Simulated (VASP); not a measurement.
# FeO, hyperfine tensors: which settings are enough?

FeO, Fm-3m (no. 225), 2 atoms in the cell. PBE, hyperfine tensors; PAW potentials Fe_sv, O (PBE set). VASP 6.6.1.

Wanted: contact field within 0.5 T.

POSCAR:
```
FeO
1.0
    0.0000000000      2.1554000000      2.1554000000
    2.1554000000      0.0000000000      2.1554000000
    2.1554000000      2.1554000000      0.0000000000
Fe O
1 1
Direct
    0.0000000000      0.0000000000      0.0000000000
    0.5000000000      0.5000000000      0.5000000000
```

The series start from ENCUT (eV): 600; k mesh: 10 × 10 × 10; EDIFF (eV): 1e-7; ALGO: Normal; LREAL: no. Each series keeps the choices made before it, and each single choice may use up half of a tolerance.

## ENCUT (eV)

| ENCUT (eV) | Contact field, largest deviation (T) | SCF iterations | Time (s) |
|---|---|---|---|
| 400 | 0.38 | 15 | 25 |
| 500 | 0.04 | 16 | 33 |
| 600 | 0.03 | 16 | 54 |
| 700 | 0.01 | 16 | 51 |
| 800 | 0.00 | 16 | 88 |
| 1000 (reference) | 0.00 | 16 | 69 |

Chosen: 500, the loosest value from which every tighter one stays within half of the tolerance.

## k mesh

| k mesh | Contact field, largest deviation (T) | SCF iterations | Time (s) |
|---|---|---|---|
| 4 × 4 × 4 | 2.28 | 16 | 21 |
| 6 × 6 × 6 | 0.74 | 16 | 22 |
| 7 × 7 × 7 | 0.05 | 16 | 24 |
| 8 × 8 × 8 | 0.39 | 16 | 25 |
| 10 × 10 × 10 | 0.08 | 16 | 33 |
| 13 × 13 × 13 | 0.06 | 14 | 31 |
| 15 × 15 × 15 (reference) | 0.00 | 14 | 38 |

Chosen: 10 × 10 × 10.

## EDIFF (eV)

| EDIFF (eV) | Contact field, largest deviation (T) | SCF iterations | Time (s) |
|---|---|---|---|
| 0.0001 | 1.72 | 12 | 26 |
| 1e-5 | 0.20 | 14 | 36 |
| 1e-6 | 0.23 | 14 | 32 |
| 1e-7 | 0.01 | 16 | 33 |
| 1e-8 (reference) | 0.00 | 19 | 38 |

Chosen: 1e-5.

## ALGO

| ALGO | Contact field, largest deviation (T) | SCF iterations | Time (s) |
|---|---|---|---|
| Normal | 0.00 | 14 | 36 |
| Fast | 0.35 | 14 | 36 |
| All | 0.19 | 18 | 69 |

Chosen: Normal; no other choice that stays within half of the tolerance saves 30 % of the time.

All of these runs have EDIFF = 1e-5, as chosen above, so part of the differences may be unfinished self-consistency or another electronic state.

## LREAL

| LREAL | Contact field, largest deviation (T) | SCF iterations | Time (s) |
|---|---|---|---|
| no | 0.00 | 14 | 36 |
| Auto | 0.01 | 14 | 56 |

Chosen: no.

## All choices together

| Input | Contact field, largest deviation (T) | Time (s) |
|---|---|---|
| defaults, on a 8 × 8 × 8 mesh (naive) | 1.71 | 18 |
| chosen settings | 0.17 | 36 |
| reference settings throughout | 0.00 | 159 |

The tolerance is met.

Values of the reference run: Contact field: -37.87, 22.66 T.

## The input

INCAR:
```
GGA      = PE             # functional
PREC     = Accurate       # precision mode
ENCUT    = 500            # plane-wave cutoff, eV
EDIFF    = 1E-5           # SCF threshold, eV
LREAL    = F              # projectors in reciprocal space
LASPH    = T              # aspherical terms in the spheres
ALGO     = Normal         # electronic algorithm
NELM     = 120            # most SCF steps
LWAVE    = F              # write WAVECAR
LCHARG   = F              # write CHGCAR
ISMEAR   = 0              # smearing method
SIGMA    = 0.02           # smearing width, eV
ISPIN    = 2              # spin polarisation
MAGMOM   = 3 0            # initial moments
LORBIT   = 11             # projections on sites
LMAXMIX  = 4              # l up to which the mixer works
LHYPERFINE= T            
NGYROMAG = 1.3789 -5.7742
KPAR     = 2             
```

KPOINTS:
```
Automatic mesh
0
Gamma
  10 10 10
  0 0 0
```

Commands:
```
cat potpaw_PBE.64/Fe_sv/POTCAR potpaw_PBE.64/O/POTCAR > POTCAR
mpirun -np 2 vasp_std > vasp.out
```

Limits: The run is of a ferromagnetic state, which has no gap here; the crystal's own order may differ; these potentials hold the 3s shell of Fe in the valence; contact fields depend strongly on where it sits; at EDIFF = 1e-05 ALGO = Fast ends 0.7 times the tolerance away, so this threshold isn't safe for every algorithm.

The chosen input took VASP 6.6.1 36 s on 2 cores (Intel Xeon Platinum 8488C (Sapphire Rapids)), a shared host.

## An input that fails: one k point for a small cell

The electronic loop stops at its limit of 120 steps.

k mesh: 10 × 10 × 10 becomes 1 × 1 × 1.

Changes against the starting input:
```
- KPAR = 2
```
